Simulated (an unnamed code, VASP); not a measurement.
GaP in VASP and in the unnamed code

```
Ga P
1.0
     3.84172    0.00000    0.00000
    -1.92086    3.32703    0.00000
     0.00000    0.00000    6.33293
Ga P
2 2
Direct
  0.33333 0.66667 0.00005
  0.66667 0.33333 0.50005
  0.33333 0.66667 0.37395
  0.66667 0.33333 0.87395
```

Measurements of this composition are mostly on another form, of space group No. 216.

Alike in both runs: task single point; functional PBE; k mesh 8 × 8 × 4; occupations gaussian, width 0.028 eV; no spin polarisation.

```csv
,VASP,unnamed code
version,VASP 6.6.1,unnamed code
potentials or method,"VASP PAW PBE potentials, release 64 (Ga_d, P)",unnamed-code PAW
plane-wave cutoff (eV),520,420
valence electrons in the cell,36,36
```

```tsv
	VASP	unnamed code	unnamed code less VASP
gap on the k mesh at the Fermi level (eV)	1.37	1.37	+0.002
least direct gap on the mesh (eV)	1.37	1.37	+0.002
pressure (GPa)	2.5	2.5	+0.02
```

The functional is the same, so the differences come from potentials, cutoffs and numerics.

A k mesh can miss the band edges.

How long it took:

- unnamed code: 3.2 s of wall time on 2 threads of an Intel Xeon at 2.7 GHz, started by `dft run input.yaml --threads 2 --pin off --max-ram 5632MiB --backend cpu --events-out ev --progress --plain --runs-dir out`.

Each run was timed once on a shared host, so it is rough. A time includes anything else that the run computed. The unnamed code was a development build.
